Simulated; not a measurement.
# VO2 (C2/m): further runs

One crystal, VO2, is run at these levels: PBE, revPBE+D3(BJ); tasks: single point, relaxation of cell and atoms.

All numbers are computed with an electronic-structure code; they aren't measurements. Logs are shortened: lines on timing, memory, paths and dates and some standing lists are left out, and cuts for length are marked.

**1. The crystal as given**

Symmetry: C2/m, No. 12, monoclinic system. The conventional cell has a = 5.024 Å, b = 3.067 Å, c = 5.048 Å, α = 90.00°, β = 107.92°, γ = 90.00°. V (site symmetry 2/m) has 6 O at 1.89 to 2.02 Å as nearest neighbours. O (site symmetry m) is surrounded by 3 V at 1.89 to 2.02 Å.

The cell comes from a database or a generator and needn't be the stable form of this composition.

**2. Single point, PBE, collinear spin, ferromagnetic start**

Input file input.yaml:

```yaml
crystal:
  lattice:
    - [2.512075, -1.533597, 0.0]
    - [2.512075, 1.533597, 0.0]
    - [-1.552908, 0.0, 4.803229]
  atoms:
    - { symbol: V, position: [0.0, 0.0, 0.0], spin: 2.0 }
    - { symbol: O, position: [0.261671, 0.261671, 0.79892] }
    - { symbol: O, position: [0.738329, 0.738329, 0.20108] }
hamiltonian:
  xc: pbe
  pseudopotentials: { kind: paw }
magnetization:
  spin_polarized: true
kpoints:
  mp_grid: { grid: [10, 10, 6] }
scf:
  occupations: { method: gaussian, width: 0.015 }
output:
  forces: true
  stress: true
  eigenvalues: true
```

Potentials or basis: built-in PAW.

Command:

```
dft run input.yaml --threads 2 --pin off --max-ram 5632MiB --backend cpu --events-out ev --progress --plain --runs-dir out
```

The log of the run:

```text
Warning: RAYON_NUM_THREADS=2 ignored (pool sized by the plan → 2); use --threads N
Engine: dft, x86_64-unknown-linux-gnu
Pseudopotentials: kind: paw
Pseudopotential: V, paw, valence charge 13, recommended cutoff 420 eV (normal), V.paw
Pseudopotential: O, paw, valence charge 6, recommended cutoff 420 eV (normal), O.paw
Functional definition: PBE
  parameter kappa = 0.804
  parameter beta = 0.06672455060314922
  exchange = pbe_x(kappa = kappa, mu = beta*pi^2/3)
  correlation = pbe_c(beta = beta)
Crystal: 3 atoms, lattice volume = 37.009 Å³
Basis set: ecut = 420 eV, 715 PW (Γ), exchange–correlation on 40×40×72 points (8 copies of the dense FFT grid, shifted against one another)
Bands: 18, of which v1, the nominal top of the filled ones, is band 13 counted from 1 (12 counted from 0)
Symmetry: 4 space group operations
Space group: C2/m (ITA 12), of the structure as read, at distance tolerance 3.3e-5 Å
Magnetic group: BNS 12.58 (UNI 65), of the structure as read, at distance tolerance 3.3e-5 Å
k-points: 172 of 600
Non-local potential: V, projectors of the file, l = 0: 3, l = 1: 2, l = 2: 3, l = 3: 1
Non-local potential: O, projectors of the file, l = 0: 2, l = 1: 2, l = 2: 1
PAW form: soft (Blöchl's): semilocal exchange-correlation on the pseudo side does not see the compensation charge
PAW one-centre angular grid: V, 590 points (default); XC on 64 Gauss nodes
PAW one-centre angular grid: O, 110 points (default); XC on 64 Gauss nodes
Initial density: superposition of atomic densities (chi_scale 0.1, normalization cell, long waves kept (reshape's long-wave potential 0.08 eV rms))
Starting moments: Σ|m| = 2 μB on 1 of 3 sites
Initial wavefunctions: pseudopotential atomic-orbital guess
Functional: x = pbe(κ = 0.804, μ = 0.2195149727645171), c = pbe(β = 0.06672455060314922)
SCF iter   1: F=—  HF=-4049.323433 eV  |F-HF|=—  |Δ(HF+E_count)|=         —  Δρ=5.01e-2 (↑3.79e-2 ↓5.01e-2)  dr2=1.30e0  dr2_m=4.53e-1  M=1.000 μB ∫|m|=1.228 μB  β_m=0.30  ethr=3.10e-3  ⟨swp⟩=5.8  Hψ=27552  notcnv=0
Mixer restart at iter 1: flushing history
preconditioner: auto → none  [metal: Δε(μ)=0.005 eV  Ē_g=10.932 eV  σ=0.015 eV  W_gap=0.20  n_scr=8 (ndim 8)  ℏωp=25.2 eV  f_vac=0.083  D(μ)=5.66/eV (n_scr^D=102)  sad-step TF]
SCF iter   2: F=—  HF=-4049.084744 eV  |F-HF|=—  |Δ(HF+E_count)|=   2.39e-1  Δρ=3.78e-2 (↑2.69e-2 ↓3.78e-2)  dr2=1.02e0  dr2_m=2.24e-1  M=1.000 μB ∫|m|=1.242 μB  β_m=0.65  ethr=3.10e-3  ⟨swp⟩=1.0  Hψ=8948  notcnv=0
SCF iter   3: F=—  HF=-4048.976915 eV  |F-HF|=—  |Δ(HF+E_count)|=   1.08e-1  Δρ=3.61e-2 (↑3.61e-2 ↓2.41e-2)  dr2=1.44e0  dr2_m=1.55e-2  M=1.000 μB ∫|m|=1.143 μB  β_m=0.48  ethr=3.10e-3  ⟨swp⟩=3.0  Hψ=13253  notcnv=0  defer=309
SCF iter   4: F=—  HF=-4048.810702 eV  |F-HF|=—  |Δ(HF+E_count)|=   1.66e-1  Δρ=5.07e-3 (↑5.07e-3 ↓4.28e-3)  dr2=1.45e-2  dr2_m=1.81e-3  M=1.000 μB ∫|m|=1.209 μB  β_m=0.57  ethr=3.10e-3  ⟨swp⟩=3.0  Hψ=13170  notcnv=0  defer=312
SCF iter   5: F=—  HF=-4048.819729 eV  |F-HF|=—  |Δ(HF+E_count)|=   9.03e-3  Δρ=2.40e-3 (↑2.40e-3 ↓8.73e-4)  dr2=2.43e-3  dr2_m=4.19e-4  M=1.000 μB ∫|m|=1.197 μB  β_m=0.65  ethr=5.80e-5  ⟨swp⟩=3.0  Hψ=12459  notcnv=0  defer=313
SCF iter   6: F=—  HF=-4048.821932 eV  |F-HF|=—  |Δ(HF+E_count)|=   2.20e-3  Δρ=8.33e-4 (↑8.33e-4 ↓3.14e-4)  dr2=1.48e-4  dr2_m=7.74e-5  M=1.000 μB ∫|m|=1.194 μB  β_m=0.83  ethr=9.72e-6  ⟨swp⟩=2.3  Hψ=10724  notcnv=0  defer=313
SCF iter   7: F=—  HF=-4048.822182 eV  |F-HF|=—  |Δ(HF+E_count)|=   2.50e-4  Δρ=2.84e-4 (↑2.84e-4 ↓1.50e-4)  dr2=2.61e-5  dr2_m=6.13e-6  M=1.000 μB ∫|m|=1.192 μB  β_m=0.83  ethr=5.92e-7  ⟨swp⟩=2.0  Hψ=12071  notcnv=0  defer=313
SCF iter   8: F=—  HF=-4048.822138 eV  |F-HF|=—  |Δ(HF+E_count)|=   4.40e-5  Δρ=1.07e-4 (↑1.07e-4 ↓8.25e-5)  dr2=5.88e-6  dr2_m=1.07e-6  M=1.000 μB ∫|m|=1.191 μB  β_m=0.82  ethr=1.04e-7  ⟨swp⟩=2.0  Hψ=10731  notcnv=0  defer=313
SCF iter   9: F=—  HF=-4048.822138 eV  |F-HF|=—  |Δ(HF+E_count)|=   3.62e-7  Δρ=4.57e-5 (↑4.57e-5 ↓1.08e-5)  dr2=2.99e-7  dr2_m=2.25e-7  M=1.000 μB ∫|m|=1.191 μB  β_m=0.91  ethr=2.35e-8  ⟨swp⟩=2.0  Hψ=9449  notcnv=0  defer=313
SCF iter  10: F=—  HF=-4048.822139 eV  |F-HF|=—  |Δ(HF+E_count)|=   3.76e-7  Δρ=1.17e-5 (↑1.17e-5 ↓7.39e-6)  dr2=5.36e-8  dr2_m=1.26e-8  M=1.000 μB ∫|m|=1.191 μB  β_m=0.93  ethr=1.20e-9  ⟨swp⟩=2.0  Hψ=10486  notcnv=0  defer=313
SCF iter  11: F=—  HF=-4048.822139 eV  |F-HF|=—  |Δ(HF+E_count)|=   6.25e-9  Δρ=6.57e-6 (↑6.57e-6 ↓1.92e-6)  dr2=9.00e-9  dr2_m=3.53e-9  M=1.000 μB ∫|m|=1.191 μB  β_m=0.94  ethr=2.14e-10  ⟨swp⟩=6.9  Hψ=25621  notcnv=0
SCF iter  12: F=-4048.822139 eV  HF=-4048.822139 eV  |F-HF|=3.25e-9  |Δ(HF+E_count)|=  6.95e-10  Δρ=2.02e-6 (↑2.02e-6 ↓1.00e-6)  dr2=3.49e-9  dr2_m=1.25e-10  M=1.000 μB ∫|m|=1.191 μB  ethr=3.60e-11  ⟨swp⟩=3.0  Hψ=16009  notcnv=0
SCF 1 converged in 12 iterations: F = -4048.822139 eV  dr2 = 3.49e-9
SCF converged after 12 iterations
Magnetization: 1.0000 μB (13.0000 up, 12.0000 down)
Absolute magnetization: 1.1907 μB (∫|ρ↑−ρ↓|, with the PAW one-centre terms)
Spin contamination: 0.0142 ħ² per cell (⟨S²⟩ above its minimum at these occupations)
Per-site moments (μB) at R_I (Å): [(0.8240780033407422, 0.7804588555578905), (-0.04326796194967315, 0.7804588555578905), (-0.043267961949673146, 0.7804588555578905)]
Free energy (F): -4048.822139 eV
Harris-Foulkes:  -4048.822139 eV  (|F-HF|=3.25e-9)
Internal energy: -4048.821753 eV  (E = F + TS)
E sigma→0 (E₀):  -4048.821946 eV
Entropy (-TS):   -0.000386 eV (-0.129 meV/atom)
Fermi energy:    7.432859 eV
--- Per-component energies (eV) ---
  E_band       = -306.034840
  E_kinetic    = 681.286989
  E_local      = -2529.127490  (includes V_loc(G=0)·N_el)
  E_nonlocal   = 46.291772
  E_hartree    = 1055.421826
  E_xc         = -276.755161
  E_vxc        = -351.899601  (∫ρ·V_xc dr)
  E_paw        = -1425.350943  (= ΣΔE_a)
  E_vpaw       = -263.433273  (= ΣTr[D̂ρ^β])
  E_aug_tail   = 0.005074  (compensation charges beyond the density's cutoff)
  E_ewald      = -1600.593819
  E_smearing   = -0.000386  (= −TS)
  E_closure    = 0.000000  (closes the sum)
  Σ components = -4048.822139   (vs F -4048.822139, Δ=0.00e0)
--- Forces (eV/Å), atoms counted from 1 ---
  atom   1  V      0.00000000     0.00000000     0.00000000
  atom   2  O      0.15975169     0.00000000     0.48850452
  atom   3  O     -0.15975169     0.00000000    -0.48850452
  max |Σ_I F_I| component: 0.00e0 eV/Å
--- Stress (GPa, compression-positive) ---
       -7.983952       0.000000      -1.264217
        0.000000     -10.640703       0.000000
       -1.264201       0.000000      -3.160668
  P = ⅓ Tr σ = -7.2618 GPa (-72.618 kbar)
--- Band table (eV; the first three rows and the last of 344) ---
  k-point 0 ↑: bands = ["-58.6172", "-32.4480", "-32.2730", "-32.2658", "-12.1420", "-10.2398", "1.3284", "1.6672", "1.6753", "5.2608", "5.3491", "5.4534", "6.7700", "6.9254", "8.5371", "10.9731", "11.2658", "13.2978"]
  k-point 1 ↑: bands = ["-58.6172", "-32.4480", "-32.2730", "-32.2658", "-12.1215", "-10.2714", "1.4635", "1.6708", "1.6791", "5.2065", "5.2509", "5.3432", "6.7714", "6.9273", "8.5468", "10.9767", "11.2761", "13.6092"]
  k-point 2 ↑: bands = ["-58.6172", "-32.4482", "-32.2731", "-32.2658", "-12.0786", "-10.3364", "1.6779", "1.6866", "1.7823", "4.6946", "5.2306", "5.3242", "6.7736", "6.9308", "8.5543", "10.9839", "11.2930", "14.4033"]
  k-point 171 ↓: bands = ["-57.4791", "-31.9942", "-31.1935", "-30.9467", "-11.0568", "-10.5738", "1.1006", "2.7641", "3.0053", "3.4898", "3.8746", "4.5673", "8.4704", "8.6063", "8.9635", "11.2295", "11.2665", "17.8839"]
```

Wall time 20 s (2 threads of Intel Xeon at 2.50GHz (Skylake/Cascade Lake), shared host); peak memory 0.48 GiB.

Results:

```yaml
Free_energy: -4048.8221 eV
Pressure: -7.3 GPa
Largest_force: 0.514 eV/Å
Band_gap_on_the_k_mesh: none (metal or under the smearing width)
Net_moment: 1.00 μB per cell
Absolute_moment: 1.19 μB per cell
Site_moments: V +0.82; O -0.04 μB
```

Forces on the atoms (eV/Å):
```
V    0.000  0.000  0.000
O    0.160  0.000  0.489
O   -0.160  0.000 -0.489
```

Caveat: the pressure holds a Pulay correction of +0.7 GPa for the finite cutoff; semilocal functionals often make such compounds metallic where correlation or magnetic order opens a gap, which also shifts bond lengths.

**3. Single point, PBE, collinear spin, ferromagnetic start**

Edit input.yaml of step 2 so:

```diff
@@ -17,3 +17,3 @@
 scf:
-  occupations: { method: gaussian, width: 0.015 }
+  occupations: { method: gaussian, width: 0.016 }
 output:
```

Potentials or basis: built-in PAW.

Command:

```
dft run input.yaml --threads 2 --pin off --max-ram 5632MiB --backend cpu --events-out ev --progress --plain --runs-dir out
```

The log of the run:

```text
Warning: RAYON_NUM_THREADS=2 ignored (pool sized by the plan → 2); use --threads N
[... 9 set-up lines as earlier in the session ...]
Crystal: 3 atoms, lattice volume = 37.009 Å³
Basis set: ecut = 420 eV, 715 PW (Γ), exchange–correlation on 40×40×72 points (8 copies of the dense FFT grid, shifted against one another)
Bands: 18, of which v1, the nominal top of the filled ones, is band 13 counted from 1 (12 counted from 0)
[... 1 set-up line as earlier in the session ...]
[... 47 lines left out ...]
  E_paw        = -1425.350352  (= ΣΔE_a)
  E_vpaw       = -263.432534  (= ΣTr[D̂ρ^β])
  E_aug_tail   = 0.005074  (compensation charges beyond the density's cutoff)
  E_ewald      = -1600.593819
  E_smearing   = -0.000432  (= −TS)
  E_closure    = 0.000000  (closes the sum)
  Σ components = -4048.822165   (vs F -4048.822165, Δ=0.00e0)
--- Forces (eV/Å), atoms counted from 1 ---
  atom   1  V      0.00000000     0.00000000     0.00000000
  atom   2  O      0.15969515     0.00000000     0.48806198
  atom   3  O     -0.15969515     0.00000000    -0.48806198
  max |Σ_I F_I| component: 0.00e0 eV/Å
--- Stress (GPa, compression-positive) ---
       -7.976409       0.000000      -1.263856
        0.000000     -10.655829       0.000000
       -1.263826       0.000000      -3.157148
  P = ⅓ Tr σ = -7.2631 GPa (-72.631 kbar)
--- Band table (eV; the first three rows and the last of 344) ---
  k-point 0 ↑: bands = ["-58.6174", "-32.4479", "-32.2734", "-32.2661", "-12.1421", "-10.2398", "1.3284", "1.6672", "1.6751", "5.2608", "5.3491", "5.4533", "6.7699", "6.9250", "8.5371", "10.9727", "11.2659", "13.2978"]
  k-point 1 ↑: bands = ["-58.6174", "-32.4480", "-32.2734", "-32.2661", "-12.1216", "-10.2714", "1.4634", "1.6709", "1.6789", "5.2065", "5.2509", "5.3432", "6.7713", "6.9269", "8.5468", "10.9763", "11.2763", "13.6092"]
  k-point 2 ↑: bands = ["-58.6174", "-32.4481", "-32.2735", "-32.2661", "-12.0786", "-10.3364", "1.6780", "1.6865", "1.7823", "4.6946", "5.2306", "5.3242", "6.7735", "6.9304", "8.5543", "10.9836", "11.2931", "14.4033"]
  k-point 171 ↓: bands = ["-57.4793", "-31.9941", "-31.1937", "-30.9471", "-11.0568", "-10.5738", "1.1006", "2.7641", "3.0054", "3.4897", "3.8746", "4.5673", "8.4701", "8.6065", "8.9630", "11.2294", "11.2664", "17.8839"]
```

Run time: 18 s. Hardware: 2 threads of Intel Xeon at 2.50GHz (Skylake/Cascade Lake), shared host; peak memory 0.49 GiB.

What came out:

* Free energy: -4048.8222 eV
* Pressure: -7.3 GPa
* Largest force: 0.514 eV/Å
* Band gap on the k mesh: none (metal or under the smearing width)
* Net moment: 1.00 μB per cell
* Absolute moment: 1.19 μB per cell
* Site moments: V +0.82; O -0.04 μB

Forces in eV/Å, atoms in the order of the input:
```
V    0.000  0.000  0.000
O    0.160  0.000  0.488
O   -0.160  0.000 -0.488
```

Caveat: the pressure holds a Pulay correction of +0.7 GPa for the finite cutoff; semilocal functionals often make such compounds metallic where correlation or magnetic order opens a gap, which also shifts bond lengths.

**4. Single point, PBE, collinear spin, ferromagnetic start**

Edit input.yaml of step 3 so:

```diff
@@ -17,3 +17,3 @@
 scf:
-  occupations: { method: gaussian, width: 0.016 }
+  occupations: { method: gaussian, width: 0.017 }
 output:
```

Potentials or basis: built-in PAW.

Command:

```
dft run input.yaml --threads 2 --pin off --max-ram 5632MiB --backend cpu --events-out ev --progress --plain --runs-dir out
```

The log of the run:

```text
Warning: RAYON_NUM_THREADS=2 ignored (pool sized by the plan → 2); use --threads N
[... 9 set-up lines as earlier in the session ...]
Crystal: 3 atoms, lattice volume = 37.009 Å³
Basis set: ecut = 420 eV, 715 PW (Γ), exchange–correlation on 40×40×72 points (8 copies of the dense FFT grid, shifted against one another)
Bands: 18, of which v1, the nominal top of the filled ones, is band 13 counted from 1 (12 counted from 0)
[... 2 set-up lines as earlier in the session ...]
Magnetic group: BNS 12.58 (UNI 65), of the structure as read, at distance tolerance 3.3e-5 Å
k-points: 172 of 600
[... 6 set-up lines as earlier in the session ...]
Starting moments: Σ|m| = 2 μB on 1 of 3 sites
[... 2 set-up lines as earlier in the session ...]
SCF iter   1: F=—  HF=-4049.323791 eV  |F-HF|=—  |Δ(HF+E_count)|=         —  Δρ=5.01e-2 (↑3.79e-2 ↓5.01e-2)  dr2=1.30e0  dr2_m=4.53e-1  M=1.000 μB ∫|m|=1.228 μB  β_m=0.30  ethr=3.10e-3  ⟨swp⟩=5.8  Hψ=27552  notcnv=0
Mixer restart at iter 1: flushing history
preconditioner: auto → none  [metal: Δε(μ)=0.006 eV  Ē_g=10.932 eV  σ=0.017 eV  W_gap=0.19  n_scr=8 (ndim 8)  ℏωp=25.2 eV  f_vac=0.083  D(μ)=5.39/eV (n_scr^D=94)  sad-step TF]
[... 8 lines left out ...]
SCF iter  10: F=—  HF=-4048.822193 eV  |F-HF|=—  |Δ(HF+E_count)|=   4.88e-7  Δρ=1.29e-5 (↑1.29e-5 ↓7.43e-6)  dr2=4.95e-8  dr2_m=1.58e-8  M=1.000 μB ∫|m|=1.190 μB  β_m=0.93  ethr=1.35e-9  ⟨swp⟩=2.0  Hψ=10500  notcnv=0  defer=312
SCF iter  11: F=—  HF=-4048.822193 eV  |F-HF|=—  |Δ(HF+E_count)|=   1.38e-8  Δρ=8.97e-6 (↑8.97e-6 ↓2.61e-6)  dr2=1.64e-8  dr2_m=6.55e-9  M=1.000 μB ∫|m|=1.190 μB  β_m=0.95  ethr=1.98e-10  ⟨swp⟩=7.0  Hψ=25219  notcnv=0
SCF iter  12: F=-4048.822193 eV  HF=-4048.822193 eV  |F-HF|=4.38e-9  |Δ(HF+E_count)|=   1.02e-9  Δρ=2.25e-6 (↑2.25e-6 ↓1.30e-6)  dr2=4.63e-9  dr2_m=9.97e-11  M=1.000 μB ∫|m|=1.190 μB  ethr=6.57e-11  ⟨swp⟩=3.1  Hψ=16223  notcnv=0
SCF 1 converged in 12 iterations: F = -4048.822193 eV  dr2 = 4.63e-9
SCF converged after 12 iterations
Magnetization: 1.0000 μB (13.0000 up, 12.0000 down)
Absolute magnetization: 1.1904 μB (∫|ρ↑−ρ↓|, with the PAW one-centre terms)
Spin contamination: 0.0142 ħ² per cell (⟨S²⟩ above its minimum at these occupations)
Per-site moments (μB) at R_I (Å): [(0.8239614574551614, 0.7804588555578905), (-0.043215206792062776, 0.7804588555578905), (-0.043215206792062796, 0.7804588555578905)]
Free energy (F): -4048.822193 eV
Harris-Foulkes:  -4048.822193 eV  (|F-HF|=4.38e-9)
Internal energy: -4048.821714 eV  (E = F + TS)
E sigma→0 (E₀):  -4048.821954 eV
Entropy (-TS):   -0.000478 eV (-0.159 meV/atom)
Fermi energy:    7.433049 eV
--- Per-component energies (eV) ---
  E_band       = -306.038578
  E_kinetic    = 681.286481
  E_local      = -2529.122618  (includes V_loc(G=0)·N_el)
  E_nonlocal   = 46.290407
  E_hartree    = 1055.417723
  E_xc         = -276.755129
  E_vxc        = -351.899612  (∫ρ·V_xc dr)
  E_paw        = -1425.349832  (= ΣΔE_a)
  E_vpaw       = -263.431887  (= ΣTr[D̂ρ^β])
  E_aug_tail   = 0.005074  (compensation charges beyond the density's cutoff)
  E_ewald      = -1600.593819
  E_smearing   = -0.000478  (= −TS)
  E_closure    = -0.000000  (closes the sum)
  Σ components = -4048.822193   (vs F -4048.822193, Δ=0.00e0)
--- Forces (eV/Å), atoms counted from 1 ---
  atom   1  V      0.00000000     0.00000000     0.00000000
  atom   2  O      0.15966854     0.00000000     0.48767013
  atom   3  O     -0.15966854     0.00000000    -0.48767013
  max |Σ_I F_I| component: 5.55e-17 eV/Å
--- Stress (GPa, compression-positive) ---
       -7.969624       0.000000      -1.263670
        0.000000     -10.669794       0.000000
       -1.263658       0.000000      -3.153966
  P = ⅓ Tr σ = -7.2645 GPa (-72.645 kbar)
--- Band table (eV; the first three rows and the last of 344) ---
  k-point 0 ↑: bands = ["-58.6176", "-32.4479", "-32.2737", "-32.2663", "-12.1421", "-10.2398", "1.3283", "1.6673", "1.6749", "5.2608", "5.3491", "5.4533", "6.7697", "6.9247", "8.5371", "10.9724", "11.2660", "13.2978"]
  k-point 1 ↑: bands = ["-58.6175", "-32.4480", "-32.2737", "-32.2663", "-12.1216", "-10.2714", "1.4634", "1.6710", "1.6787", "5.2065", "5.2509", "5.3432", "6.7712", "6.9265", "8.5468", "10.9760", "11.2764", "13.6092"]
  k-point 2 ↑: bands = ["-58.6175", "-32.4481", "-32.2738", "-32.2663", "-12.0786", "-10.3365", "1.6781", "1.6863", "1.7822", "4.6945", "5.2306", "5.3241", "6.7734", "6.9300", "8.5543", "10.9833", "11.2933", "14.4033"]
  k-point 171 ↓: bands = ["-57.4796", "-31.9941", "-31.1940", "-30.9475", "-11.0568", "-10.5738", "1.1005", "2.7640", "3.0055", "3.4897", "3.8745", "4.5673", "8.4699", "8.6068", "8.9626", "11.2294", "11.2663", "17.8839"]
```

Wall time 20 s (2 threads of Intel Xeon at 2.50GHz (Skylake/Cascade Lake), shared host); peak memory 0.48 GiB.

Results:

* Free energy: -4048.8222 eV
* Pressure: -7.3 GPa
* Largest force: 0.513 eV/Å
* Band gap on the k mesh: none (metal or under the smearing width)
* Net moment: 1.00 μB per cell
* Absolute moment: 1.19 μB per cell
* Site moments: V +0.82; O -0.04 μB

Forces on the atoms (eV/Å):
```
V    0.000  0.000  0.000
O    0.160  0.000  0.488
O   -0.160  0.000 -0.488
```

Levels at points of the mesh, in eV from the Fermi level:
Spin up:
```csv
k point,band 9,band 10,band 11,band 12,band 13,band 14,band 15,band 16,band 17,band 18
"(0.00, 0.00, 0.00)",-5.76,-2.17,-2.08,-1.98,-0.66,-0.51,1.10,3.54,3.83,5.86
"(0.00, 0.00, -0.50)",-5.45,-3.02,-2.21,-2.12,-0.66,-0.50,1.12,3.55,3.87,7.73
"(0.00, -0.50, 0.00)",-4.77,-4.09,-3.15,-2.71,-0.22,0.19,0.53,2.89,3.72,10.54
"(0.00, -0.50, -0.50)",-4.97,-3.62,-3.23,-2.49,-0.29,0.10,0.52,2.97,3.77,9.92
"(-0.50, -0.50, 0.00)",-4.63,-3.74,-3.61,-2.60,-0.61,0.28,0.61,3.36,3.47,9.67
"(-0.50, -0.50, -0.50)",-4.42,-4.14,-3.53,-2.83,-0.44,0.28,0.62,3.21,3.42,10.33
```
Spin down:
| k point | band 8 | band 9 | band 10 | band 11 | band 12 | band 13 | band 14 | band 15 | band 16 | band 17 |
| --- | --- | --- | --- | --- | --- | --- | --- | --- | --- | --- |
| (0.00, 0.00, 0.00) | -5.62 | -5.54 | -2.25 | -2.15 | -2.05 | 0.36 | 0.70 | 2.32 | 3.88 | 4.32 |
| (0.00, 0.00, -0.50) | -5.53 | -5.20 | -3.08 | -2.29 | -2.18 | 0.37 | 0.72 | 2.27 | 3.89 | 4.36 |
| (0.00, -0.50, 0.00) | -4.83 | -4.74 | -3.93 | -3.19 | -2.77 | 0.91 | 1.33 | 1.74 | 3.33 | 4.25 |
| (0.00, -0.50, -0.50) | -4.97 | -4.78 | -3.45 | -3.26 | -2.54 | 0.72 | 1.33 | 1.75 | 3.39 | 4.29 |
| (-0.50, -0.50, 0.00) | -4.63 | -4.60 | -3.64 | -3.54 | -2.64 | 0.91 | 1.18 | 1.50 | 3.88 | 3.92 |
| (-0.50, -0.50, -0.50) | -4.67 | -4.43 | -3.94 | -3.56 | -2.87 | 1.04 | 1.17 | 1.53 | 3.80 | 3.83 |

Caveat: the pressure holds a Pulay correction of +0.7 GPa for the finite cutoff; semilocal functionals often make such compounds metallic where correlation or magnetic order opens a gap, which also shifts bond lengths.

[end of part 1 of 2]
